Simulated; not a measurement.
# DyClO (P4/nmm): a series of runs

One crystal, DyClO, is run at these levels: r2SCAN, PBEsol, RPBE, revPBE, BLYP; tasks: band structure.

Everything below comes from runs of the program. Logs are shortened: lines on timing, memory, paths and dates and some standing lists are left out, and cuts for length are marked.

## Step 1: The structure

Symmetry: P4/nmm, No. 129, tetragonal system. Conventional cell: a = 3.910 Å, b = 3.910 Å, c = 6.724 Å, α = 90.00°, β = 90.00°, γ = 90.00°. Around Dy (site symmetry 4mm) lie 4 O at 2.25 Å. Cl (site symmetry 4mm) is surrounded by 5 Dy at 3.09 to 3.10 Å and 4 O at 3.18 Å and 4 Cl at 3.26 Å. O (site symmetry -4m2) has 4 Dy at 2.25 Å as nearest neighbours.

The cell is a database's computed one.

## Step 2: Band structure, r2SCAN, collinear spin, ferromagnetic start

Input file input.yaml:

```yaml
crystal:
  lattice:
    - [3.910189, 0.0, 0.0]
    - [0.0, 3.910189, 0.0]
    - [0.0, 0.0, 6.723644]
  atoms:
    - { symbol: Dy, position: [0.5, 0.0, 0.833134], spin: 5.0 }
    - { symbol: Dy, position: [0.0, 0.5, 0.166866], spin: 5.0 }
    - { symbol: Cl, position: [0.5, 0.0, 0.372234] }
    - { symbol: Cl, position: [0.0, 0.5, 0.627766] }
    - { symbol: O, position: [0.5, 0.5, 0.0] }
    - { symbol: O, position: [0.0, 0.0, 0.0] }
hamiltonian:
  xc: r2scan
  pseudopotentials: { kind: paw }
magnetization:
  spin_polarized: true
kpoints:
  mp_grid: { grid: [7, 7, 4] }
  band_path:
    path:
      - [[0.0, 0.0, 0.0], [0.0, 0.5, 0.0], [0.5, 0.5, 0.0], [0.0, 0.0, 0.0], [0.0, 0.0, 0.5], [0.0, 0.5, 0.5], [0.5, 0.5, 0.5], [0.0, 0.0, 0.5]]
      - [[0.0, 0.5, 0.0], [0.0, 0.5, 0.5]]
      - [[0.5, 0.5, 0.0], [0.5, 0.5, 0.5]]
    npoints: 14
scf:
  occupations: { method: fermi_dirac, width: 0.05 }
  n_extra_bands: 15
output:
  forces: true
  stress: true
  eigenvalues: true
  fatbands: true
```

Potentials or basis: built-in PAW.

The run is started by

```sh
$ dft run input.yaml --threads 2 --pin off --max-ram 5632MiB --backend cpu --events-out ev --progress --plain --runs-dir out
```

The log of the run:

```text
Warning: RAYON_NUM_THREADS=2 ignored (pool sized by the plan → 2); use --threads N
Dy: projections on atomic orbitals take those of the free atom [Kr 4d10] 4f10 5s2 5p6 5d0 6s2, of charge +0.00 (hamiltonian.pseudopotentials.projection_atoms); the dataset's partial waves leave at most 3.1e-4 of an orbital's norm unspanned inside its sphere
scf.n_extra_bands = 15 over 33 filled bands (N_el = 66.0): the run solves 48 bands
Engine: dft, x86_64-unknown-linux-gnu
Pseudopotentials: kind: paw
Pseudopotential: Dy, paw, valence charge 20, recommended cutoff 500 eV (meta_gga), Dy.paw
Pseudopotential: Cl, paw, valence charge 7, recommended cutoff 500 eV (meta_gga), Cl.paw
Pseudopotential: O, paw, valence charge 6, recommended cutoff 500 eV (meta_gga), O.paw
Functional definition: r2SCAN
  parameter k0 = 0.174
  parameter k1 = 0.065
  parameter a1 = 4.9479
  exchange = r2scan_x(k0 = k0, k1 = k1, a1 = a1)
  correlation = r2scan_c
Crystal: 6 atoms, lattice volume = 102.802 Å³
Basis set: ecut = 500 eV, 2617 PW (Γ), exchange–correlation on 120×120×200 points (64 copies of the dense FFT grid, shifted against one another)
Bands: 48, of which v1, the nominal top of the filled ones, is band 33 counted from 1 (32 counted from 0)
Symmetry: 16 space group operations
Space group: P4/nmm (ITA 129), of the structure as read, at distance tolerance 4.7e-5 Å
Magnetic group: BNS 129.411 (UNI 1071), of the structure as read, at distance tolerance 4.7e-5 Å
k-points: 30 of 196
Non-local potential: Dy, projectors of the file, l = 0: 3, l = 1: 2, l = 2: 2, l = 3: 3
Non-local potential: Cl, projectors of the file, l = 0: 2, l = 1: 2, l = 2: 2
Non-local potential: O, projectors of the file, l = 0: 2, l = 1: 2, l = 2: 1
PAW form: soft (Blöchl's): semilocal exchange-correlation on the pseudo side does not see the compensation charge
PAW frozen core: Dy, regenerated for the run's functional (the file was generated under x = pbe(κ = 0.804, μ = 0.2195149727645171), c = pbe(β = 0.06672455060314922))
PAW frozen core: Cl, regenerated for the run's functional (the file was generated under x = pbe(κ = 0.804, μ = 0.2195149727645171), c = pbe(β = 0.06672455060314922))
PAW frozen core: O, regenerated for the run's functional (the file was generated under x = pbe(κ = 0.804, μ = 0.2195149727645171), c = pbe(β = 0.06672455060314922))
PAW one-centre angular grid: Dy, 2702 points (default); XC on 160 Gauss nodes
PAW one-centre angular grid: Cl, 302 points (default); XC on 160 Gauss nodes
PAW one-centre angular grid: O, 302 points (default); XC on 160 Gauss nodes
Initial density: superposition of atomic densities (chi_scale 0.1, normalization cell, long waves kept (reshape's long-wave potential 0.07 eV rms))
Starting moments: Σ|m| = 10 μB on 2 of 6 sites
Initial wavefunctions: pseudopotential atomic-orbital guess
Functional: x = r2scan, c = r2scan; τ floored in thin density (d = 2e-4 eV/Å³)
SCF iter   1: F=—  HF=-24555.513950 eV  |F-HF|=—  |Δ(HF+E_count)|=         —  Δρ=4.95e-2 (↑4.95e-2 ↓4.47e-2)  dr2=2.27e1  dr2_τ=1.92e-1  dr2_m=1.92e-1  M=9.760 μB ∫|m|=9.760 μB  β_m=1.00  ethr=3.10e-3  ⟨swp⟩=5.8  Hψ=10640  notcnv=0  defer=6
Mixer restart at iter 1: flushing history
preconditioner: auto → Kerker (q_TF=auto, 2.534 Å⁻¹)  [metal: Δε(μ)=0.002 eV  Ē_g=13.001 eV  σ=0.050 eV  W_gap=0.01  n_scr=36 (ndim 8)  ℏωp=28.8 eV  f_vac=0.000  D(μ)=35.38/eV (n_scr^D=828)]
spin=Collinear: Kerker preconditioning applied to the charge; magnetization (m = ρ↑ − ρ↓) channel mixes plain (no charge-response kernel on spin).
SCF iter   2: F=—  HF=-24554.091388 eV  |F-HF|=—  |Δ(HF+E_count)|=    1.42e0  Δρ=2.99e-2 (↑2.99e-2 ↓2.89e-2)  dr2=1.04e1  dr2_τ=2.35e-2  dr2_m=8.67e-2  M=9.995 μB ∫|m|=10.001 μB  β_m=1.00  ethr=3.10e-3  ⟨swp⟩=3.0  Hψ=6025  notcnv=0  defer=179  κ⁻¹=1.0e0(r=1)
SCF iter   3: F=—  HF=-24553.653326 eV  |F-HF|=—  |Δ(HF+E_count)|=   4.38e-1  Δρ=1.79e-2 (↑1.79e-2 ↓1.44e-2)  dr2=2.76e0  dr2_τ=1.47e-2  dr2_m=3.14e-2  M=10.000 μB ∫|m|=10.094 μB  β_m=1.00  ethr=3.10e-3  ⟨swp⟩=3.6  Hψ=6223  notcnv=0  defer=167  κ⁻¹=6.5e-2(r=2)
SCF iter   4: F=—  HF=-24554.185891 eV  |F-HF|=—  |Δ(HF+E_count)|=   5.33e-1  Δρ=1.47e-2 (↑1.24e-2 ↓1.47e-2)  dr2=1.17e0  dr2_τ=5.57e-3  dr2_m=1.14e-2  M=10.000 μB ∫|m|=10.058 μB  β_m=1.00  ethr=3.10e-3  ⟨swp⟩=2.5  Hψ=4767  notcnv=0  defer=382  κ⁻¹=2.3e-2(r=3)
SCF iter   5: F=—  HF=-24554.972581 eV  |F-HF|=—  |Δ(HF+E_count)|=   7.87e-1  Δρ=1.21e-2 (↑9.30e-3 ↓1.21e-2)  dr2=6.27e-1  dr2_τ=3.44e-3  dr2_m=1.85e-2  M=10.000 μB ∫|m|=10.025 μB  β_m=1.00  ethr=1.77e-3  ⟨swp⟩=3.0  Hψ=5170  notcnv=0  defer=382  κ⁻¹=5.9e-3(r=4)
[... 30 lines left out ...]
SCF iter  30: F=—  HF=-24555.495978 eV  |F-HF|=—  |Δ(HF+E_count)|=   3.12e-8  Δρ=6.16e-6 (↑3.49e-6 ↓6.16e-6)  dr2=7.09e-8  dr2_τ=6.10e-10  dr2_m=1.37e-8  M=10.000 μB ∫|m|=10.029 μB  β_m=1.00  ethr=5.64e-10  ⟨swp⟩=2.5  Hψ=4922  notcnv=0  defer=177  κ⁻¹=1.1e-2(r=3)
SCF iter  31: F=-24555.495978 eV  HF=-24555.495978 eV  |F-HF|=1.32e-9  |Δ(HF+E_count)|=   7.05e-9  Δρ=2.36e-6 (↑2.36e-6 ↓2.19e-6)  dr2=2.16e-8  dr2_τ=1.78e-10  dr2_m=1.23e-10  M=10.000 μB ∫|m|=10.029 μB  ethr=1.07e-10  ⟨swp⟩=10.0  Hψ=14115  notcnv=0
SCF 1 converged in 31 iterations: F = -24555.495978 eV  dr2 = 2.16e-8
Symmetry: 8 space group operations
k-points: 30 of 196 (time reversal used)
Initial density: read from a saved state, or passed on in memory by an earlier SCF of this step, an earlier step, the calling program or the single point that the run made first
Starting moments: Σ|m| = 10 μB on 2 of 6 sites; this step starts from the density that it was given
iter 1 solved again at ethr=4.50e-11 eV; its pass at ethr=1.52e-6 eV (dr2=2.97e-8 eV) is discarded
SCF iter   1: F=—  HF=-24555.495978 eV  |F-HF|=—  |Δ(HF+E_count)|=         —  Δρ=2.36e-6 (↑2.36e-6 ↓2.19e-6)  dr2=2.16e-8  dr2_τ=1.78e-10  dr2_m=1.25e-10  M=10.000 μB ∫|m|=10.029 μB  ethr=4.50e-11  ⟨swp⟩=1.7  Hψ=31202  notcnv=0
preconditioner: auto → Resta (q_TF=auto, 2.534 Å⁻¹)  ε∞=5.5  [insulator: Δε(μ)=1.132 eV  Ē_g=13.651 eV  σ=0.050 eV  W_gap=1.00  n_scr=36 (ndim 8)  ℏωp=28.8 eV  f_vac=0.005  D(μ)=0.00/eV (n_scr^D=0)  ε∞_Penn≈5.5]
spin=Collinear: Resta preconditioning applied to the charge; magnetization (m = ρ↑ − ρ↓) channel mixes plain (no charge-response kernel on spin).
SCF iter   2: F=—  HF=-24555.495978 eV  |F-HF|=—  |Δ(HF+E_count)|=   1.60e-7  Δρ=2.31e-5 (↑1.02e-5 ↓2.31e-5)  dr2=7.69e-7  dr2_τ=7.50e-9  dr2_m=9.03e-8  M=10.000 μB ∫|m|=10.029 μB  ethr=1.52e-6  ⟨swp⟩=1.0  Hψ=7980  notcnv=0
SCF iter   3: F=-24555.495978 eV  HF=-24555.495978 eV  |F-HF|=6.42e-9  |Δ(HF+E_count)|=   1.74e-7  Δρ=1.66e-6 (↑1.35e-6 ↓1.66e-6)  dr2=6.42e-9  dr2_τ=1.60e-10  dr2_m=2.67e-10  M=10.000 μB ∫|m|=10.029 μB  ethr=1.52e-10  ⟨swp⟩=2.0  Hψ=7930  notcnv=0
an SCF along what the orbitals of the run's state read of its open shells (or to have them read: on a GPU, or by another smearing), with 8 of the crystal's symmetry operations given up, reached no lower state that the run goes on to. This is no proof of a minimum
k-points: 48 of 196
iter 1 solved again at ethr=3.99e-11 eV; its pass at ethr=1.52e-6 eV (dr2=2.63e-8 eV) is discarded
SCF iter   1: F=—  HF=-24555.495978 eV  |F-HF|=—  |Δ(HF+E_count)|=         —  Δρ=2.36e-6 (↑2.36e-6 ↓2.19e-6)  dr2=2.16e-8  dr2_τ=1.78e-10  dr2_m=1.25e-10  M=10.000 μB ∫|m|=10.029 μB  ethr=3.99e-11  ⟨swp⟩=1.7  Hψ=49941  notcnv=0
spin=Collinear: Resta preconditioning applied to the charge; magnetization (m = ρ↑ − ρ↓) channel mixes plain (no charge-response kernel on spin).
SCF iter   2: F=—  HF=-24555.495978 eV  |F-HF|=—  |Δ(HF+E_count)|=   1.30e-7  Δρ=2.21e-5 (↑9.58e-6 ↓2.21e-5)  dr2=6.97e-7  dr2_τ=6.66e-9  dr2_m=8.55e-8  M=10.000 μB ∫|m|=10.029 μB  ethr=1.52e-6  ⟨swp⟩=1.0  Hψ=12768  notcnv=0
SCF iter   3: F=-24555.495978 eV  HF=-24555.495978 eV  |F-HF|=7.05e-9  |Δ(HF+E_count)|=   1.41e-7  Δρ=1.62e-6 (↑1.33e-6 ↓1.62e-6)  dr2=7.67e-9  dr2_τ=1.25e-10  dr2_m=2.54e-10  M=10.000 μB ∫|m|=10.029 μB  ethr=1.52e-10  ⟨swp⟩=2.1  Hψ=12660  notcnv=0
an SCF along what the orbitals of the run's state read of its open shells (or to have them read: on a GPU, or by another smearing), with 8 of the crystal's symmetry operations given up (48 k-points in place of 30), reached no lower state that the run goes on to. This is no proof of a minimum
this state was not tested for a lower state beside it, because the mixer in use, unlike msr1, does not test its closes by its own steps (another_mixer; see scf.mixing.algorithm and scf.lower_state_search)
NSCF: frozen V_eff on 129 k-points
SCF converged after 31 iterations
Magnetization: 10.0000 μB (38.0000 up, 28.0000 down)
Absolute magnetization: 10.0223 μB (∫|ρ↑−ρ↓|, with the PAW one-centre terms)
Spin contamination: 0.0138 ħ² per cell (⟨S²⟩ above its minimum at these occupations)
Per-site moments (μB) at R_I (Å): [(4.8957335073228965, 0.9298340068138868), (4.8957335073228965, 0.9298340068138868), (0.00014317632131668822, 1.2748490204353133), (0.0001431763213168455, 1.2748490204353133), (0.026857616570245206, 0.9298340068138868), (0.02685761657024536, 0.9298340068138868)]
Free energy (F): -24555.495978 eV
Harris-Foulkes:  -24555.495978 eV  (|F-HF|=1.32e-9)
Internal energy: -24555.495975 eV  (E = F + TS)
E sigma→0 (E₀):  -24555.495976 eV
Entropy (-TS):   -0.000003 eV (-0.000 meV/atom)
Fermi energy:    10.574186 eV
--- Per-component energies (eV) ---
  E_band       = -56.383496
  E_kinetic    = 1423.887477
  E_local      = -8932.448434  (includes V_loc(G=0)·N_el)
  E_nonlocal   = 1657.905966
  E_hartree    = 3699.122128
  E_xc         = -718.595965
  E_vxc        = -963.010843  (∫ρ·V_xc dr)
  E_paw        = -15486.202798  (= ΣΔE_a)
  E_vpaw       = -696.038052  (= ΣTr[D̂ρ^β])
  E_aug_tail   = 0.002145  (compensation charges beyond the density's cutoff)
  E_vtau       = 55.079511  (kinetic-family band-sum trace: ∫τ·v_τ [+ j·A + Jᵃ·Aᵃ] dr)
  E_ewald      = -6199.802659
  E_core_change = 0.636165  (= ΣΔE_core)
  E_smearing   = -0.000003  (= −TS)
  E_closure    = 0.000000  (closes the sum)
  Σ components = -24555.495978   (vs F -24555.495978, Δ=0.00e0)
--- Forces (eV/Å), atoms counted from 1 ---
  atom   1  Dy     0.00000000     0.00000000    -0.02510163
  atom   2  Dy     0.00000000     0.00000000     0.02510163
  atom   3  Cl     0.00000000     0.00000000    -0.18813527
  atom   4  Cl     0.00000000     0.00000000     0.18813527
  atom   5  O      0.00000000     0.00000000    -0.00000000
  atom   6  O      0.00000000     0.00000000     0.00000000
  max |Σ_I F_I| component: 1.08e-19 eV/Å
--- Stress (GPa, compression-positive) ---
       -1.128572       0.000000       0.000000
        0.000000      -1.128572       0.000000
        0.000000       0.000000      -1.259593
  P = ⅓ Tr σ = -1.1722 GPa (-11.722 kbar)
--- Band table (eV; the first three rows and the last of 60) ---
  k-point 0 ↑: bands = ["-38.1924", "-38.1469", "-13.5972", "-13.3472", "-13.3472", "-13.1439", "-13.1439", "-12.8305", "-8.0840", "-7.9963", "-5.6795", "-4.9404", "5.1313", "5.4803", "5.4803", "5.5107", "5.5107", "5.6633", "5.8382", "5.8550", "5.8804", "5.8997", "5.9342", "5.9342", "6.2638", "6.4413", "6.6109", "6.6892", "6.6892", "6.9186", "6.9186", "7.2619", "7.2619", "7.8617", "7.8617", "8.1760", "8.7324", "8.7324", "14.3392", "14.5164", "14.6224", "15.0664", "16.1156", "16.2480", "17.3853", "17.4899", "17.4899", "18.5412"]
  k-point 1 ↑: bands = ["-38.1924", "-38.1470", "-13.5910", "-13.3466", "-13.3466", "-13.1444", "-13.1444", "-12.8429", "-8.0839", "-7.9610", "-5.7477", "-4.8947", "4.9357", "5.4741", "5.4741", "5.4948", "5.4948", "5.6634", "5.8386", "5.8819", "5.8992", "5.9543", "5.9622", "5.9622", "6.1950", "6.4332", "6.6084", "6.6084", "6.8170", "6.9807", "6.9807", "7.2557", "7.2557", "7.9458", "7.9458", "8.0202", "8.6747", "8.6747", "14.6048", "14.6602", "14.8484", "15.6224", "16.1696", "16.2913", "16.7384", "17.5999", "17.5999", "18.1461"]
  k-point 2 ↑: bands = ["-38.1923", "-38.1470", "-13.5845", "-13.3461", "-13.3461", "-13.1450", "-13.1450", "-12.8555", "-8.0839", "-7.9246", "-5.8118", "-4.8543", "4.7786", "5.4605", "5.4605", "5.4881", "5.4881", "5.6634", "5.8391", "5.8835", "5.8986", "5.9902", "5.9902", "6.0271", "6.1537", "6.4251", "6.5471", "6.5471", "7.0211", "7.0211", "7.0242", "7.2496", "7.2496", "7.8243", "8.0480", "8.0480", "8.5989", "8.5989", "14.7014", "15.0654", "15.4531", "15.9831", "16.0001", "16.0890", "16.9942", "17.3125", "17.8539", "17.8539"]
  k-point 29 ↓: bands = ["-35.4872", "-35.4842", "-12.6027", "-12.5754", "-11.4240", "-11.3660", "-11.3195", "-11.2721", "-6.7127", "-6.6955", "-5.2030", "-5.1589", "4.8934", "5.1945", "5.3604", "5.7300", "7.3151", "7.3475", "7.4168", "7.5068", "7.7106", "7.7317", "7.8724", "8.0013", "9.7308", "9.7310", "9.7579", "9.7613", "11.4716", "11.4964", "11.6533", "11.6676", "11.9493", "11.9651", "13.0377", "13.0396", "13.2554", "13.2573", "16.0595", "16.3201", "16.4324", "16.5464", "16.7527", "17.0646", "17.4475", "17.5026", "18.6183", "18.8467"]
```

It took 2.6 min on 2 threads of Intel Xeon Platinum 8488C (Sapphire Rapids), shared host; peak memory 1.7 GiB.

Results:

```yaml
Free_energy: -24555.4960 eV
Pressure: -1.2 GPa
Band_gap_on_the_k_mesh: 1.13 eV, direct
Band_gap_along_the_path: 1.13 eV, direct
Net_moment: 10.00 μB per cell
Absolute_moment: 10.02 μB per cell
Site_moments: Dy +4.90; Cl +0.00; O +0.03 μB
```

Stress tensor (GPa, compression positive):
```
-1.13  0.00  0.00
 0.00 -1.13  0.00
 0.00  0.00 -1.26
```

Levels at the corners of the path, in eV from the valence-band top:
Spin up:
```tsv
point	band 35	band 36	band 37	band 38	band 39	band 40	band 41	band 42
Γ	-2.14	-1.83	-1.27	-1.27	4.33	4.51	4.62	5.06
X	-2.40	-2.40	-1.87	-1.87	4.80	4.80	5.10	5.10
M	-1.84	-1.84	-1.64	-1.64	4.92	4.92	6.12	6.12
Γ	-2.14	-1.83	-1.27	-1.27	4.33	4.51	4.62	5.06
Z	-1.96	-1.96	-1.41	-1.41	4.70	5.06	5.45	5.98
R	-2.18	-2.18	-1.58	-1.58	4.75	4.75	5.65	5.65
A	-1.93	-1.93	-1.84	-1.84	5.80	5.80	5.81	5.81
Z	-1.96	-1.96	-1.41	-1.41	4.70	5.06	5.45	5.98
X	-2.40	-2.40	-1.87	-1.87	4.80	4.80	5.10	5.10
R	-2.18	-2.18	-1.58	-1.58	4.75	4.75	5.65	5.65
M	-1.84	-1.84	-1.64	-1.64	4.92	4.92	6.12	6.12
A	-1.93	-1.93	-1.84	-1.84	5.80	5.80	5.81	5.81
```
Spin down:
```csv
point,band 25,band 26,band 27,band 28,band 29,band 30,band 31,band 32
Γ,-0.25,-0.25,-0.02,-0.02,1.15,1.16,1.72,1.72
X,-0.26,-0.26,-0.20,-0.20,1.31,1.31,1.71,1.71
M,-0.28,-0.28,-0.25,-0.25,1.51,1.51,1.64,1.64
Γ,-0.25,-0.25,-0.02,-0.02,1.15,1.16,1.72,1.72
Z,-0.23,-0.23,0.00,0.00,1.13,1.18,1.72,1.72
R,-0.26,-0.26,-0.19,-0.19,1.33,1.33,1.70,1.70
A,-0.28,-0.28,-0.25,-0.25,1.51,1.51,1.64,1.64
Z,-0.23,-0.23,0.00,0.00,1.13,1.18,1.72,1.72
X,-0.26,-0.26,-0.20,-0.20,1.31,1.31,1.71,1.71
R,-0.26,-0.26,-0.19,-0.19,1.33,1.33,1.70,1.70
M,-0.28,-0.28,-0.25,-0.25,1.51,1.51,1.64,1.64
A,-0.28,-0.28,-0.25,-0.25,1.51,1.51,1.64,1.64
```

Caveat: the magnetic or orbital state may not be the lowest; spin-orbit coupling is left out, which moves the levels of the heavy elements; without U or exact exchange the f levels are misplaced, which can close gaps and shift moments and volumes; the PAW data sets come from PBE, with cores solved anew for the run's functional, which leaves a small shift of forces and pressure.

(Part 1 of 3 ends here.)
